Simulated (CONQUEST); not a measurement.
# InAs (P1) in CONQUEST: convergence with scf tolerance

Aim: find how far scf tolerance must go before the results for InAs settle, at LDA. This setting moves, with any that are tied to it; all else stays.

All numbers are computed with CONQUEST 1.3; they aren't measurements. Logs are shortened: lines on timing, memory, paths and dates and some standing lists are left out, and cuts for length are marked.

## Step 1: The cell of the first run

The typed cell holds 4 atoms: a = 4.268 Å, b = 4.268 Å, c = 6.036 Å, α = 90.00°, β = 90.00°, γ = 90.00°.

The cell isn't the ideal one: atoms moved at random.

## Step 2: With scf tolerance 0.01

File Conquest_input:

```
IO.Title InAs
IO.Coordinates coords.dat
IO.FractionalAtomicCoords T
IO.Iprint 2
IO.Iprint_init 1
General.NumberOfSpecies 2
General.PseudopotentialType hamann
AtomMove.TypeOfRun static
AtomMove.FullStress T
Grid.GridCutoff 120
DM.SolutionMethod diagon
Diag.MPMesh T
Diag.GammaCentred T
Diag.MPMeshX 5
Diag.MPMeshY 5
Diag.MPMeshZ 3
Diag.kT 0.00183747
minE.SCTolerance 0.01
SC.MaxIters 100
IO.AtomChargeOutput T
%block ChemicalSpeciesLabel
1 114.820 In
2 74.920 As
%endblock
```

File coords.dat:

```
    8.0655335171     0.0000000000     0.0000000000
    0.0000000000     8.0655335171     0.0000000000
    0.0000000000     0.0000000000    11.4063868882
4
  0.4871505000   0.5090585000   0.5110715000 1 T T T
  0.9871505000   0.0090585000   0.0110715000 1 T T T
  0.0045645000   0.4846195000   0.2405275000 2 T T T
  0.5045645000   0.9846195000   0.7405275000 2 T T T
```

Potentials or basis: PseudoDojo NC LDA, SZP, grid cutoff 120 Ha.

Command:

```sh
$ OMP_NUM_THREADS=1 Conquest
```

Run time: 14 s. Hardware: 1 thread of Intel Xeon 6975P-C (Granite Rapids), shared host; peak memory 0.63 GiB.

Results:

| Item | Value |
| --- | --- |
| Free energy | -9372.0724 eV |
| Band gap on the k mesh | 0.11 eV |
| Mulliken charges | In +0.82; As -0.82 e |

## Step 3: With scf tolerance 0.001

Edit Conquest_input of step 2 so:

```diff
@@ -17,3 +17,3 @@
 Diag.kT 0.00183747
-minE.SCTolerance 0.01
+minE.SCTolerance 0.001
 SC.MaxIters 100
```

coords.dat is that of step 2.

Potentials or basis: PseudoDojo NC LDA, SZP, grid cutoff 120 Ha.

Command:

```sh
$ OMP_NUM_THREADS=1 Conquest
```

Wall time 15 s (1 thread of Intel Xeon 6975P-C (Granite Rapids), shared host); peak memory 0.63 GiB.

What came out:

```yaml
Free_energy: -9371.4041 eV
Pressure: -3.5 GPa
Band_gap_on_the_k_mesh: 0.20 eV
Mulliken_charges: In +0.45; As -0.45 e
```

## Step 4: With scf tolerance 0.0001

Edit Conquest_input of step 3 so:

```diff
@@ -17,3 +17,3 @@
 Diag.kT 0.00183747
-minE.SCTolerance 0.001
+minE.SCTolerance 0.0001
 SC.MaxIters 100
```

coords.dat is that of step 3.

Command:

```sh
$ OMP_NUM_THREADS=1 Conquest
```

Run time: 18 s. Hardware: 1 thread of Intel Xeon 6975P-C (Granite Rapids), shared host; peak memory 0.63 GiB.

Results (log left out):

| Item | Value |
| --- | --- |
| Free energy | -9371.3688 eV |
| Pressure | 3.2 GPa |
| Band gap on the k mesh | 0.20 eV |
| Mulliken charges | In +0.50; As -0.50 e |

## Step 5: With scf tolerance 1e-05

Edit Conquest_input of step 4 so:

```diff
@@ -17,3 +17,3 @@
 Diag.kT 0.00183747
-minE.SCTolerance 0.0001
+minE.SCTolerance 1e-05
 SC.MaxIters 100
```

coords.dat is that of step 4.

Command:

```sh
$ OMP_NUM_THREADS=1 Conquest
```

Run time: 19 s. Hardware: 1 thread of Intel Xeon 6975P-C (Granite Rapids), shared host; peak memory 0.63 GiB.

The run converged. Its results:

* Free energy: -9371.3687 eV
* Pressure: 3.2 GPa
* Largest force: 1.909 eV/Å
* Band gap on the k mesh: 0.20 eV
* Mulliken charges: In +0.50; As -0.50 e

## Step 6: With scf tolerance 1e-06

Edit Conquest_input of step 5 so:

```diff
@@ -17,3 +17,3 @@
 Diag.kT 0.00183747
-minE.SCTolerance 1e-05
+minE.SCTolerance 1e-06
 SC.MaxIters 100
```

coords.dat is that of step 5.

Potentials or basis: PseudoDojo NC LDA, SZP, grid cutoff 120 Ha.

Command:

```sh
$ OMP_NUM_THREADS=1 Conquest
```

Wall time 20 s (1 thread of Intel Xeon 6975P-C (Granite Rapids), shared host); peak memory 0.63 GiB.

It converged, with:

| Quantity | Value |
| --- | --- |
| Free energy | -9371.3687 eV |
| Pressure | 3.2 GPa |
| Largest force | 1.913 eV/Å |
| Band gap on the k mesh | 0.20 eV |
| Mulliken charges | In +0.50; As -0.50 e |

## Step 7: With scf tolerance 1e-07

Edit Conquest_input of step 6 so:

```diff
@@ -17,3 +17,3 @@
 Diag.kT 0.00183747
-minE.SCTolerance 1e-06
+minE.SCTolerance 1e-07
 SC.MaxIters 100
```

coords.dat is that of step 6.

Command:

```sh
$ OMP_NUM_THREADS=1 Conquest
```

It took 22 s on 1 thread of Intel Xeon 6975P-C (Granite Rapids), shared host; peak memory 0.63 GiB.

The run converged. Its results:

* Free energy: -9371.3687 eV
* Pressure: 3.2 GPa
* Largest force: 1.912 eV/Å
* Band gap on the k mesh: 0.20 eV
* Mulliken charges: In +0.50; As -0.50 e

## Step 8: With scf tolerance 1e-08

Edit Conquest_input of step 7 so:

```diff
@@ -17,3 +17,3 @@
 Diag.kT 0.00183747
-minE.SCTolerance 1e-07
+minE.SCTolerance 1e-08
 SC.MaxIters 100
```

coords.dat is that of step 7.

Command:

```sh
$ OMP_NUM_THREADS=1 Conquest
```

It took 24 s on 1 thread of Intel Xeon 6975P-C (Granite Rapids), shared host; peak memory 0.63 GiB.

The run converged. Its results:

| Property | Result |
| --- | --- |
| Free energy | -9371.3687 eV |
| Pressure | 3.2 GPa |
| Largest force | 1.912 eV/Å |
| Band gap on the k mesh | 0.20 eV |
| Mulliken charges | In +0.50; As -0.50 e |

## Step 9: With scf tolerance 1e-09

Edit Conquest_input of step 8 so:

```diff
@@ -17,3 +17,3 @@
 Diag.kT 0.00183747
-minE.SCTolerance 1e-08
+minE.SCTolerance 1e-09
 SC.MaxIters 100
```

coords.dat is that of step 8.

Potentials or basis: PseudoDojo NC LDA, SZP, grid cutoff 120 Ha.

Command:

```sh
$ OMP_NUM_THREADS=1 Conquest
```

Standard output:

```text
Simulation cell dimensions:     8.0655 a0 x     8.0655 a0 x    11.4064 a0

      Atomic coordinates (a0)
         Atom         X         Y         Z  Species
            1    3.9291    4.1058    5.8295        1
            2    7.9619    0.0731    0.1263        1
            3    0.0368    3.9087    2.7435        2
            4    4.0696    7.9415    8.4467        2

         Monkhorst-Pack mesh:   5 x   5 x   3 gamma-centred
        This calculation includes non-local pseudopotentials,
         with a maximum core radius of      8.31263461

    Job title: InAs
    Job to be run: static calculation

[... 5 lines left out ...]
      Using Fermi-Dirac smearing

    Integration grid size:     40 x   40 x   60

    Integration grid spacing:  0.202 a0 x 0.202 a0 x 0.190 a0

    Number of species:  2
    --------------------------------------------------------
    |   #  mass (au)  Charge (e)  SF Rad (a0)  NSF  Label  |
    --------------------------------------------------------
    |   1    114.820      13.000        8.670   14  In     |
    |   2     74.920      15.000        7.259   14  As     |
    --------------------------------------------------------
          SCF tolerance:                 0.00000000
          SCF iterations:               100

    LibXC version:  6. 2. 2
    Using the LDA functional Slater exchange
    Using the LDA functional Perdew & Wang

           radial cut-off to be used is taken to be max PAO cut-off radius for this species:    8.312635

           greatest ang. mom. for making density from PAOs:  2

           radial cut-off to be used is taken to be max PAO cut-off radius for this species:    6.879799

           greatest ang. mom. for making density from PAOs:  2
    Minimum blocs/proc is     1500. Maximum blocs/proc is     1500
    set_atom_dens: In set_atomic_density, electrons :      56.000000000000
 matrix_size & matrix_size_padH =           56          56

    Screened ion int: energy:    -264.110645165228 Ha

    new_SC_potl: Starting.  Tolerance:  0.10000E-08

    PulayMixSC: Starting Pulay mixing, A_up =  0.500 A_dn =  0.500
    PulayMixSC: Spin non-polarised calculation.
          Harris-Foulkes Energy            :      -344.417241402628008 Ha
          GroundState Energy (E-(1/2)TS)   :      -344.417274466077174 Ha
          Free Energy (E-TS)               :      -344.417307529526283 Ha
          DFT Total Energy                 :      -344.369239147871497 Ha
          Total number of electrons        :        56.000000000000128
    PulayMixSC: Pulay iteration     1 residual:              0.15592E-02
          Harris-Foulkes Energy            :      -344.392690234738041 Ha
          GroundState Energy (E-(1/2)TS)   :      -344.392718946175421 Ha
          Free Energy (E-TS)               :      -344.392747657612802 Ha
          DFT Total Energy                 :      -344.390896344094244 Ha
          Total number of electrons        :        56.000022587187836
    PulayMixSC: Pulay iteration     2 residual:              0.49508E-03
          Harris-Foulkes Energy            :      -344.391516105011192 Ha
          GroundState Energy (E-(1/2)TS)   :      -344.391545136152843 Ha
          Free Energy (E-TS)               :      -344.391574167294436 Ha
          DFT Total Energy                 :      -344.391364421993103 Ha
          Total number of electrons        :        56.000033169237895
    PulayMixSC: Pulay iteration     3 residual:              0.19849E-03
          Harris-Foulkes Energy            :      -344.391394833140851 Ha
          GroundState Energy (E-(1/2)TS)   :      -344.391423539830782 Ha
          Free Energy (E-TS)               :      -344.391452246520714 Ha
          DFT Total Energy                 :      -344.391389747350274 Ha
          Total number of electrons        :        56.000039927751622
    PulayMixSC: Pulay iteration     4 residual:              0.42474E-04
          Harris-Foulkes Energy            :      -344.391391498719884 Ha
          GroundState Energy (E-(1/2)TS)   :      -344.391420225501975 Ha
          Free Energy (E-TS)               :      -344.391448952284065 Ha
          DFT Total Energy                 :      -344.391391416647082 Ha
          Total number of electrons        :        56.000039276849357
    PulayMixSC: Pulay iteration     5 residual:              0.53512E-05
          Harris-Foulkes Energy            :      -344.391391557842894 Ha
          GroundState Energy (E-(1/2)TS)   :      -344.391420296509409 Ha
          Free Energy (E-TS)               :      -344.391449035175867 Ha
          DFT Total Energy                 :      -344.391391551624679 Ha
          Total number of electrons        :        56.000040544924275
    PulayMixSC: Pulay iteration     6 residual:              0.61921E-06
          Harris-Foulkes Energy            :      -344.391391734677200 Ha
          GroundState Energy (E-(1/2)TS)   :      -344.391420470421963 Ha
          Free Energy (E-TS)               :      -344.391449206166783 Ha
          DFT Total Energy                 :      -344.391391734662818 Ha
          Total number of electrons        :        56.000041175357950
    PulayMixSC: Pulay iteration     7 residual:              0.41974E-07
          Harris-Foulkes Energy            :      -344.391391688218960 Ha
          GroundState Energy (E-(1/2)TS)   :      -344.391420423967588 Ha
          Free Energy (E-TS)               :      -344.391449159716274 Ha
          DFT Total Energy                 :      -344.391391688217993 Ha
          Total number of electrons        :        56.000041961011569
    PulayMixSC: Pulay iteration     8 residual:              0.15416E-07
          Harris-Foulkes Energy            :      -344.391391665350341 Ha
          GroundState Energy (E-(1/2)TS)   :      -344.391420401116363 Ha
          Free Energy (E-TS)               :      -344.391449136882386 Ha
          DFT Total Energy                 :      -344.391391665350397 Ha
          Total number of electrons        :        56.000042264543211
    PulayMixSC: Pulay iteration     9 residual:              0.30851E-08
          Harris-Foulkes Energy            :      -344.391391663341551 Ha
          GroundState Energy (E-(1/2)TS)   :      -344.391420399112292 Ha
          Free Energy (E-TS)               :      -344.391449134883032 Ha
          DFT Total Energy                 :      -344.391391663341551 Ha
          Total number of electrons        :        56.000042251104894
    PulayMixSC: Pulay iteration    10 residual:              0.33419E-09
    PulayMixSC: Reached SCF tolerance of  0.33419E-09 after     10 iterations
      | Number of electrons      =        56.000042
      |* band energy as 2Tr[K.H] =       -50.324561367779602 Ha
      |  screened ion-ion energy =      -264.110645165227993 Ha
      |  Ha correction           =         1.221880923874967 Ha
      |  XC correction           =       -31.178066056194506 Ha
      | GS Energy as E-(1/2)TS   =      -344.391420399112292 Ha
      | Free Energy as E-TS      =      -344.391449134883032 Ha
      |* Harris-Foulkes energy   =      -344.391391663341551 Ha
      |* DFT total energy        =      -344.391391663341551 Ha
      |  estimated accuracy      =         0.000000000000000 Ha

    force: Forces on atoms (Ha/a0)
    force:  Atom   X              Y              Z
    force:     1   0.0084904705  -0.0268288520  -0.0243053639
    force:     2   0.0084904705  -0.0268288520  -0.0243053639
    force:     3  -0.0086880828   0.0267291039   0.0243397729
    force:     4  -0.0086880828   0.0267291039   0.0243397729

    force: Maximum force :        0.02682885(Ha/a0) on atom         1 in y direction
    force: Force Residual:        0.03718184 Ha/a0
    force: Total stress:          0.93214039    -0.33835566    -1.82043966 GPa
                            -0.33835566    -7.76054005    -4.34645716
                            -1.82043966    -4.34645716    -2.82961535
    force: Average pressure:      3.21933834 GPa

    force: Finished force
    get_E_and_F: Change in energy during last step of electronic optimisation:  0.20088E-08

    BIBLIOGRAPHY: Please consider citing the following references in the conquest.bib file

    CONQUEST:         Bowler2002pt, Miyazaki2004, Nakata2020
    Basis:            Bowler2019
    DM:               Bowler:2006xr
    Pseudopotentials: Hamann2013, Bowler2019
    XC references from LibXC:
      P. A. M. Dirac.,  Math. Proc. Cambridge Philos. Soc. 26, 376 (1930)
```

Wall time 26 s (1 thread of Intel Xeon 6975P-C (Granite Rapids), shared host); peak memory 0.63 GiB.

Results:

* Free energy: -9371.3687 eV
* Pressure: 3.2 GPa
* Largest force: 1.912 eV/Å
* Band gap on the k mesh: 0.20 eV
* Mulliken charges: In +0.50; As -0.50 e

## Step 10: The series at a glance

```tsv
scf tolerance	energy less the tightest run, at zero smearing (meV/atom)	pressure (GPa)	gap on the mesh (eV)	SCF cycles	CPU time (s)	peak memory (GiB)
0.01	-175.88	-	0.109	1	14	0.63
0.001	-8.83	-3.48	0.198	2	15	0.63
0.0001	-0.02	3.23	0.195	4	18	0.63
1e-05	0.00	3.19	0.195	5	19	0.63
1e-06	0.00	3.21	0.195	6	20	0.63
1e-07	0.00	3.22	0.195	7	22	0.63
1e-08	0.00	3.22	0.195	9	24	0.63
1e-09	0.00	3.22	0.195	10	26	0.63
```

Against the tightest run, the energy stays within 1 meV/atom from 0.0001 on; the pressure stays within 0.1 GPa from 0.0001 on; the gap on the mesh stays within 0.01 eV from 0.001 on. The tightest run that finished is the yardstick and may itself not be fully converged.

Caveats: the atomic basis is small; spin-orbit coupling is left out, which moves the levels of the heavy elements; an odd mesh through Γ misses points on the zone boundary, where band edges often lie; the basis of atomic orbitals isn't converged, which shifts pressures, moduli and gaps.
